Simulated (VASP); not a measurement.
# TiPt (Pm-3m) in VASP: further runs

The runs below take TiPt through single point, relaxation of the atoms, relaxation of cell and atoms, with PBE, revPBE, PW91.

All numbers are computed with VASP 6.6.1; they aren't measurements. Logs are shortened: lines on timing, memory, paths and dates and some standing lists are left out, and cuts for length are marked.

## (1) The structure

Symmetry: Pm-3m, No. 221, cubic system. Conventional cell: a = 3.192 Å, b = 3.192 Å, c = 3.192 Å, α = 90.00°, β = 90.00°, γ = 90.00°. Around Pt (site symmetry m-3m) lie 8 Ti at 2.76 Å. Ti (site symmetry m-3m) is surrounded by 8 Pt at 2.76 Å.

## (2) Single point, PBE

The input, INCAR:

```
SYSTEM = TiPt
  PREC = Accurate
  ENCUT = 520
  EDIFF = 1E-6
  ISMEAR = 0
  SIGMA = 0.05
  LREAL = .False.
  LASPH = .True.
  NELM = 80
  ALGO = Normal
  ISIF = 2
  LWAVE = .False.
  LCHARG = .False.
  GGA = PE
  NBANDS = 17
```

The input, KPOINTS:

```
regular mesh
0
Gamma
  8 8 8
  0 0 0
```

The input, POSCAR:

```
TiPt
1.0
    3.1920000000      0.0000000000      0.0000000000
    0.0000000000      3.1920000000      0.0000000000
    0.0000000000      0.0000000000      3.1920000000
Pt Ti
1 1
Cartesian
    0.0000000000      0.0000000000      0.0000000000
    1.5960000000      1.5960000000      1.5960000000
```

Potentials or basis: VASP PAW PBE potentials, release 64 (Pt, Ti_pv).

On the command line:

```
cat potpaw_PBE.64/Pt/POTCAR potpaw_PBE.64/Ti_pv/POTCAR > POTCAR
mpirun -np 1 vasp_std > vasp.out
```

OUTCAR:

```text
SYSTEM = TiPt
   PREC = Accurate
   ENCUT = 520
   EDIFF = 1E-6
   ISMEAR = 0
   LREAL = .False.
   LASPH = .True.
   NELM = 80
   ISIF = 2
   GGA = PE

 ion  position               nearest neighbor table
   1  0.000  0.000  0.000-   2 2.76   2 2.76   2 2.76   2 2.76   2 2.76   2 2.76   2 2.76   2 2.76

   2  0.500  0.500  0.500-   1 2.76   1 2.76   1 2.76   1 2.76   1 2.76   1 2.76   1 2.76   1 2.76

  LATTYP: Found a simple cubic cell.
 ALAT       =     3.1920000000

  Lattice vectors:

 A1 = (   3.1920000000,   0.0000000000,   0.0000000000)
 A2 = (   0.0000000000,   3.1920000000,   0.0000000000)
 A3 = (   0.0000000000,   0.0000000000,   3.1920000000)

Analysis of symmetry for initial positions (statically):
=====================================================================
 Subroutine PRICEL returns:
 Original cell was already a primitive cell.

 Routine SETGRP: Setting up the symmetry group for a
 simple cubic supercell.

 Subroutine GETGRP returns: Found 48 space group operations
 (whereof 48 operations were pure point group operations)
 out of a pool of 48 trial point group operations.

The static configuration has the point symmetry O_h .

Analysis of symmetry for dynamics (positions and initial velocities):
=====================================================================
 Subroutine PRICEL returns:
 Original cell was already a primitive cell.

 Routine SETGRP: Setting up the symmetry group for a
 simple cubic supercell.

 Subroutine GETGRP returns: Found 48 space group operations
 (whereof 48 operations were pure point group operations)
 out of a pool of 48 trial point group operations.

The dynamic configuration has the point symmetry O_h .

 Subroutine INISYM returns: Found 48 space group operations
 (whereof 48 operations are pure point group operations),
 and found     1 'primitive' translations

----------------------------------------------------------------------------------------

                                     Primitive cell

  volume of cell :      32.5229

  direct lattice vectors                    reciprocal lattice vectors
     3.192000000  0.000000000  0.000000000     0.313283208  0.000000000  0.000000000
     0.000000000  3.192000000  0.000000000     0.000000000  0.313283208  0.000000000
     0.000000000  0.000000000  3.192000000     0.000000000  0.000000000  0.313283208

  length of vectors
     3.192000000  3.192000000  3.192000000     0.313283208  0.313283208  0.313283208
[... 81 lines left out ...]
   EDIFF  = 0.1E-05   stopping-criterion for ELM
   LREAL  =      F    real-space projection
   EDIFFG = 0.1E-04   stopping-criterion for IOM
   NSW    =      0    number of steps for IOM
   IBRION =     -1    ionic relax: 0-MD 1-quasi-New 2-CG
   NFREE  =      0    steps in history (QN), initial steepest desc. (CG)
   ISIF   =      2    stress and relaxation
   ISYM   =      2    0-nonsym 1-usesym 2-fastsym
   POTIM  = 0.5000    time-step for ionic-motion
   TEBEG  =    0.0;   TEEND  =   0.0 temperature during run
   PSTRESS=    0.0 pullay stress
   NELECT =      20.0000    total number of electrons
   NUPDOWN=      -1.0000    fix difference up-down
   EMIN   =  10.00;   EMAX   =-10.00  energy-range for DOS
   EFERMI =   0.00;   METHOD = LEGACY
   ISMEAR =     0;   SIGMA  =   0.05  broadening in eV -4-tet -1-fermi 0-gaus
   EFERMI_NEDOS =   21; number of points for ismear=-14 and -15
   IALGO  =     38    algorithm
   IMIX   =      4    mixing-type and parameters
     AMIX     =   0.40;   BMIX     =  1.00
     AMIX_MAG =   1.60;   BMIX_MAG =  1.00
  volume/ion in A,a.u.               =      16.26       109.74
  Fermi-wavevector in a.u.,A,eV,Ry     =   1.392158  2.630798 26.369515  1.938105
  Thomas-Fermi vector in A             =   2.515928
   LORBIT       =      0    0 simple, 1 ext, 2 COOP (PROOUT), +10 PAW based schemes
   GGA     = PE    functional components
   LHFCALC =     F    Hartree Fock is set to
   AEXX    =    0.0000 exact exchange contribution
   IVDW    =     0    specifies the selected vdW correction
   LEPSILON=     F    determine dielectric tensor
   LRPA    =     F    only Hartree local field effects (RPA)
 non-spin polarized calculation
 Gauss-broadening in eV      SIGMA  =   0.05
  energy-cutoff  :      520.00
  volume of cell :       32.52
 maximum number of plane-waves:       912
 NGX is ok and might be reduce to    24
   NGX = 11   NGY = 11   NGZ = 11

 number of electron      19.9999999 magnetization

 Free energy of the ion-electron system (eV)
  ---------------------------------------------------
  ext. energy  EPLUGINS =         0.00000000
  ---------------------------------------------------
  free energy    TOTEN  =       -15.44759296 eV

  energy without entropy =      -15.44409158  energy(sigma->0) =      -15.44584227

 E-fermi :   8.7265     XC(G=0): -12.3721

 val. band max:        8.7202740392   @ k =   0.3750   0.3750   0.0000
 cond. band min:       8.7969594984   @ k =   0.3750   0.2500   0.2500
 fundamental gap:      0.0766854592
 Fermi energy:         8.7265342739

 k-point     1 :       0.0000    0.0000    0.0000
  band No.  band energies     occupation
      1     -25.0837      2.00000
      2     -25.0837      2.00000
      3     -25.0837      2.00000
      4       0.1608      2.00000
      5       3.2172      2.00000
      6       3.2172      2.00000
[... 457 lines left out ...]
      4       3.3238      2.00000
      5       3.3463      2.00000
      6       4.6100      2.00000
[... 9 lines left out ...]
     16      15.2038      0.00000
     17      18.0082      0.00000

 [... further k-points ...]

------------------------ aborting loop because EDIFF is reached ----------------------------------------

  FORCE on cell =-STRESS in cart. coord.  units (eV):
  Direction    XX          YY          ZZ          XY          YZ          ZX
  --------------------------------------------------------------------------------------
  -------------------------------------------------------------------------------------
  Total       -0.4467852     -0.4467852     -0.4467852     -0.0000000     -0.0000000      0.0000000
  in kB      -22.0100344    -22.0100344    -22.0100344     -0.0000000     -0.0000000      0.0000000
  external PRESSURE =     -22.0100344 kB  Pullay stress =       0.0000000 kB

 VOLUME and BASIS-vectors are now :
 -----------------------------------------------------------------------------
  energy-cutoff  :      520.00
  volume of cell :       32.52
      direct lattice vectors                 reciprocal lattice vectors
     3.192000000  0.000000000  0.000000000     0.313283208  0.000000000  0.000000000
     0.000000000  3.192000000  0.000000000     0.000000000  0.313283208  0.000000000
     0.000000000  0.000000000  3.192000000     0.000000000  0.000000000  0.313283208

 POSITION                                       TOTAL-FORCE (eV/Angst)
 -----------------------------------------------------------------------------------
      0.00000      0.00000      0.00000         0.000000      0.000000      0.000000
      1.59600      1.59600      1.59600         0.000000      0.000000      0.000000
 -----------------------------------------------------------------------------------
    total drift:                                0.000000      0.000000     -0.000000

  FREE ENERGIE OF THE ION-ELECTRON SYSTEM (eV)
  ---------------------------------------------------
  free  energy   TOTEN  =       -15.4475929643 eV

  energy  without entropy=      -15.4440915781  energy(sigma->0) =      -15.44584227
```

OSZICAR:

```text
N       E                     dE             d eps       ncg     rms          rms(c)
DAV:   1     0.144863509899E+03    0.14486E+03   -0.10232E+04  1190   0.122E+03
DAV:   2    -0.124917862379E+02   -0.15736E+03   -0.15142E+03  1241   0.317E+02
DAV:   3    -0.175743232872E+02   -0.50825E+01   -0.49301E+01  1294   0.585E+01
DAV:   4    -0.176359001555E+02   -0.61577E-01   -0.61520E-01  1325   0.650E+00
DAV:   5    -0.176371862040E+02   -0.12860E-02   -0.12860E-02  1343   0.987E-01    0.148E+01
DAV:   6    -0.162635612585E+02    0.13736E+01   -0.12091E+01  1323   0.315E+01    0.792E+00
DAV:   7    -0.157514297788E+02    0.51213E+00   -0.72156E+00  1684   0.224E+01    0.473E+00
DAV:   8    -0.154553328755E+02    0.29610E+00   -0.10551E+00  1308   0.948E+00    0.767E-01
DAV:   9    -0.154491878388E+02    0.61450E-02   -0.36822E-02  1241   0.149E+00    0.385E-01
DAV:  10    -0.154476604513E+02    0.15274E-02   -0.54431E-03  1218   0.617E-01    0.102E-01
DAV:  11    -0.154476204392E+02    0.40012E-04   -0.60029E-04  1409   0.220E-01    0.531E-02
DAV:  12    -0.154475943699E+02    0.26069E-04   -0.12153E-04  1219   0.882E-02    0.126E-02
DAV:  13    -0.154475931589E+02    0.12110E-05   -0.52819E-06  1201   0.250E-02    0.324E-03
DAV:  14    -0.154475929643E+02    0.19457E-06   -0.65546E-07   606   0.870E-03
   1 F= -.15447593E+02 E0= -.15445842E+02  d E =-.350139E-02
```

stdout:

```text
POSCAR found type information on POSCAR PtTi
 POSCAR found :  2 types and       2 ions
 scaLAPACK will be used
 LDA part: xc-table for (Slater+PW92), standard interpolation
 POSCAR, INCAR and KPOINTS ok, starting setup
 FFT: planning ... GRIDC
 FFT: planning ... GRID_SOFT
 FFT: planning ... GRID
 WAVECAR not read
 entering main loop
```

It took 11 s on 1 thread of Intel Xeon Platinum 8488C (Sapphire Rapids), shared host; peak memory 0.15 GiB.

What came out:

```yaml
Free_energy: -15.4476 eV
Pressure: -2.2 GPa
Band_gap_on_the_k_mesh: none (metal or under the smearing width)
```

## (3) Single point, PBE

The input, run.py:

```python
from ase.calculators.vasp import Vasp
from ase.dft.bandgap import bandgap
from ase.io import read

atoms = read('TiPt.cif')
calc = Vasp(
    directory='calc',
    xc='pbe',
    pp='PBE',
    setups='materialsproject',
    prec='Accurate',
    encut=520,
    ediff=1e-06,
    ismear=0,
    sigma=0.05,
    lreal=False,
    lasph=True,
    nelm=60,
    algo='Normal',
    isif=2,
    lwave=False,
    lcharg=False,
    kpts=[8, 8, 8],
    gamma=True,
)
atoms.calc = calc

print('energy (eV):', atoms.get_potential_energy())
print('free energy (eV):', atoms.get_potential_energy(force_consistent=True))
print('forces (eV/A):')
print(atoms.get_forces())
print('stress (eV/A^3, Voigt):', atoms.get_stress())
print('Fermi level (eV):', calc.get_fermi_level())
gap, top, bottom = bandgap(calc)
print('band gap (eV):', gap, 'from (spin, k, band)', top, 'to', bottom)
```

The input, TiPt.cif:

```cif
data_TiPt
_cell_length_a 3.19200000
_cell_length_b 3.19200000
_cell_length_c 3.19200000
_cell_angle_alpha 90.00000000
_cell_angle_beta 90.00000000
_cell_angle_gamma 90.00000000
_space_group_name_H-M_alt 'P1'
_space_group_name_Hall 'P 1'
_space_group_IT_number 1
loop_
_space_group_symop_operation_xyz
'x,y,z'
loop_
_atom_site_label
_atom_site_type_symbol
_atom_site_symmetry_multiplicity
_atom_site_Wyckoff_symbol
_atom_site_fract_x
_atom_site_fract_y
_atom_site_fract_z
_atom_site_occupancy
Pt1 Pt 1 a 0.0000000000 0.0000000000 0.0000000000 1
Ti1 Ti 1 a 0.5000000000 0.5000000000 0.5000000000 1
```

Potentials or basis: VASP PAW PBE potentials, release 64 (Pt, Ti_pv).

On the command line:

```
python run.py
```

It took 15 s on 1 thread of Intel Xeon Platinum 8488C (Sapphire Rapids), shared host; peak memory 0.15 GiB.

It converged, with:

```
Free energy            : -15.4476 eV
Pressure               : -2.2 GPa
Band gap on the k mesh : none (metal or under the smearing width)
```

Levels at points of the mesh, in eV from the Fermi level:
| k point | band 8 | band 9 | band 10 | band 11 | band 12 | band 13 |
| --- | --- | --- | --- | --- | --- | --- |
| (0.00, 0.00, 0.00) | -2.92 | -2.92 | 0.65 | 0.65 | 2.19 | 2.19 |
| (0.50, 0.00, 0.00) | -3.32 | -2.38 | -0.98 | -0.69 | 0.18 | 0.18 |
| (0.50, 0.50, 0.00) | -1.45 | -0.84 | 0.08 | 0.08 | 1.03 | 2.12 |
| (0.50, 0.50, 0.50) | -1.90 | -1.90 | -1.39 | -1.39 | 2.18 | 2.18 |

Spin-orbit coupling is left out, which matters for the levels of Pt.

## (4) Relaxation of the atoms, revPBE (atoms moved at random, drawn with an rms of 0.02 Å)

The input, run.py:

```python
from ase.calculators.vasp import Vasp
from ase.io import read
from ase.optimize import BFGS

atoms = read('TiPt.cif')
calc = Vasp(
    directory='calc',
    xc='revpbe',
    pp='PBE',
    setups='recommended',
    pp_version='54',
    prec='Accurate',
    encut=520,
    ediff=1e-06,
    ismear=1,
    sigma=0.1,
    lreal=False,
    lasph=True,
    nelm=60,
    algo='Fast',
    isif=2,
    lwave=False,
    lcharg=False,
    kpts=[8, 8, 8],
    gamma=True,
)
atoms.calc = calc
opt = BFGS(atoms, trajectory='relax.traj')
converged = opt.run(fmax=0.01, steps=40)
print('converged:', converged)

print('energy (eV):', atoms.get_potential_energy())
print('free energy (eV):', atoms.get_potential_energy(force_consistent=True))
print('forces (eV/A):')
print(atoms.get_forces())
print('stress (eV/A^3, Voigt):', atoms.get_stress())
print('Fermi level (eV):', calc.get_fermi_level())
print('cell (A, degrees):', atoms.cell.cellpar())
print('volume (A^3):', atoms.get_volume())
print('scaled positions:')
print(atoms.get_scaled_positions())
```

Changes to TiPt.cif since step 3:

```diff
@@ -22,3 +22,3 @@
 _atom_site_occupancy
-Pt1 Pt 1 a 0.0000000000 0.0000000000 0.0000000000 1
-Ti1 Ti 1 a 0.5000000000 0.5000000000 0.5000000000 1
+Pt1 Pt 1 a 0.0035760000 -0.0012140000 -0.0022200000 1
+Ti1 Ti 1 a 0.4978420000 0.5024400000 0.4998920000 1
```

Potentials or basis: VASP PAW PBE potentials, release 54 (Pt, Ti_sv).

On the command line:

```
python run.py
```

Wall time 5.1 min (1 thread of Intel Xeon Platinum 8488C (Sapphire Rapids), shared host); peak memory 0.2 GiB.

The run converged. Its results:

| Property | Result |
| --- | --- |
| Free energy | -14.6454 eV |
| Energy gained by relaxing | 0.4 meV/atom |
| Ionic steps | 3 |
| Pressure after relaxing | 0.5 GPa |
| Band gap on the k mesh | none (metal or under the smearing width) |

The path:
| step | energy change (eV) | largest force (eV/Å) | pressure (GPa) |
| --- | --- | --- | --- |
| 1 | 0.0000 | 0.0625 | 0.50 |
| 2 | -0.0001 | 0.0576 | 0.49 |
| 3 | -0.0007 | 0.0003 | 0.46 |

Final structure:
```cif
data_structure
_symmetry_space_group_name_H-M 'P 1'
_symmetry_Int_Tables_number 1
_cell_length_a 3.1920
_cell_length_b 3.1920
_cell_length_c 3.1920
_cell_angle_alpha 90.000
_cell_angle_beta 90.000
_cell_angle_gamma 90.000
_cell_volume 32.52
loop_
_atom_site_label
_atom_site_type_symbol
_atom_site_fract_x
_atom_site_fract_y
_atom_site_fract_z
_atom_site_occupancy
Pt1 Pt 0.00072 0.00061 0.99883 1
Ti1 Ti 0.50069 0.50062 0.49884 1
```

Levels at points of the mesh, in eV from the Fermi level:
```tsv
k point	band 9	band 10	band 11	band 12	band 13	band 14
(0.00, 0.00, 0.00)	-2.93	-2.93	0.66	0.66	2.20	2.20
(0.50, 0.00, 0.00)	-3.34	-2.39	-0.96	-0.70	0.19	0.19
(0.00, 0.50, 0.00)	-3.34	-2.39	-0.96	-0.70	0.19	0.19
(0.50, 0.50, 0.00)	-1.47	-0.84	0.06	0.06	1.06	2.14
(0.00, 0.50, 0.50)	-1.47	-0.84	0.06	0.06	1.06	2.37
(0.50, 0.50, 0.50)	-1.90	-1.90	-1.40	-1.40	2.20	2.20
```

Caveat: the PAW data sets were made with another functional, which shifts forces and pressure a little. Spin-orbit coupling is left out, which matters for the levels of Pt.

## (5) Relaxation of cell and atoms, PW91

The input, INCAR:

```
PREC = Accurate
ENCUT = 600
EDIFF = 1E-7
ISMEAR = -1
SIGMA = 0.05
LREAL = F
LASPH = T
NELM = 60
ALGO = Normal
ISIF = 3
LWAVE = F
LCHARG = F
GGA = 91
IBRION = 2
NSW = 60
EDIFFG = -0.01
```

The input, KPOINTS:

```
Automatic mesh
0
Gamma
  8 8 8
```

Changes to POSCAR since step 2:

```diff
@@ -7,4 +7,4 @@
 1 1
-Cartesian
+Direct
     0.0000000000      0.0000000000      0.0000000000
-    1.5960000000      1.5960000000      1.5960000000
+    0.5000000000      0.5000000000      0.5000000000
```

Potentials or basis: VASP PAW PBE potentials, release 64 (Pt, Ti_sv).

On the command line:

```
cat potpaw_PBE.64/Pt/POTCAR potpaw_PBE.64/Ti_sv/POTCAR > POTCAR
mpirun -np 1 vasp_std > vasp.out
```

It took 35 s on 1 thread of Intel Xeon Platinum 8488C (Sapphire Rapids), shared host; peak memory 0.18 GiB.

The run converged. Its results:

```yaml
Free_energy: -15.4800 eV
Relaxed_volume: 16.14 Å³/atom
Relaxed_cell: a = 3.184 Å, b = 3.184 Å, c = 3.184 Å, α = 90.00°, β = 90.00°, γ = 90.00°
Space_group_after_relaxing_to_0.05_Å: Pm-3m (No. 221)
Energy_gained_by_relaxing: 0.5 meV/atom
Ionic_steps: 3
Pressure_after_relaxing: 0.0 GPa
Band_gap_on_the_k_mesh: none (metal or under the smearing width)
```

Step by step:
| step | energy change (eV) | largest force (eV/Å) | pressure (GPa) | volume (Å³) |
| --- | --- | --- | --- | --- |
| 1 | 0.0000 | 0.0000 | -1.34 | 32.52 |
| 2 | 0.0017 | 0.0000 | 2.30 | 31.89 |
| 3 | -0.0010 | 0.0000 | 0.00 | 32.28 |

Final structure:
```cif
data_structure
_symmetry_space_group_name_H-M 'P 1'
_symmetry_Int_Tables_number 1
_cell_length_a 3.1840
_cell_length_b 3.1840
_cell_length_c 3.1840
_cell_angle_alpha 90.000
_cell_angle_beta 90.000
_cell_angle_gamma 90.000
_cell_volume 32.28
loop_
_atom_site_label
_atom_site_type_symbol
_atom_site_fract_x
_atom_site_fract_y
_atom_site_fract_z
_atom_site_occupancy
Pt1 Pt 0.00000 0.00000 0.00000 1
Ti1 Ti 0.50000 0.50000 0.50000 1
```

Levels at points of the mesh, in eV from the Fermi level:
```tsv
k point	band 9	band 10	band 11	band 12	band 13	band 14
(0.00, 0.00, 0.00)	-2.99	-2.99	0.63	0.63	2.19	2.19
(0.50, 0.00, 0.00)	-3.39	-2.44	-1.01	-0.71	0.15	0.15
(0.50, 0.50, 0.00)	-1.49	-0.87	0.09	0.09	1.02	2.12
(0.50, 0.50, 0.50)	-1.94	-1.94	-1.43	-1.43	2.18	2.18
```

Caveat: the PAW data sets were made with another functional, which shifts forces and pressure a little.

## (6) For comparison

An earlier run on the cell as given: functional PBE; potentials or basis VASP PAW PBE potentials, release 64 (Pt, Ti_sv); cutoff 520 eV; k mesh 8 × 8 × 8; occupations fermi-dirac, width 0.05 eV; no spin polarisation.

* Pressure: -2.2 GPa
* Band gap on the k mesh: none (metal or under the smearing width)

## (7) Summary

| task | level | potentials or basis | cell | cutoff (eV) | smearing | optimiser | gap on the mesh (eV) | pressure (GPa) |
| --- | --- | --- | --- | --- | --- | --- | --- | --- |
| single point | PBE | VASP PAW PBE potentials, release 64 (Pt, Ti_pv) | as given | 520 | gaussian 0.05 eV | - | none | -2.2 |
| relaxation of the atoms | revPBE | VASP PAW PBE potentials, release 54 (Pt, Ti_sv) | atoms relaxed from: atoms moved at random, drawn with an rms of 0.02 Å | 520 | methfessel-paxton 0.1 eV | BFGS | none | 0.5 |
| relaxation of cell and atoms | PW91 | VASP PAW PBE potentials, release 64 (Pt, Ti_sv) | relaxed | 600 | fermi-dirac 0.05 eV | - | none | 0.0 |
| single point | PBE | VASP PAW PBE potentials, release 64 (Pt, Ti_sv) | as given | 520 | fermi-dirac 0.05 eV | - | none | -2.2 |

Alike in all rows: no spin polarisation; k mesh 8 × 8 × 8.

Caveats: the PAW data sets were made with another functional, which shifts forces and pressure a little (some runs).

Absolute energies hang on the potentials; compare differences alone.
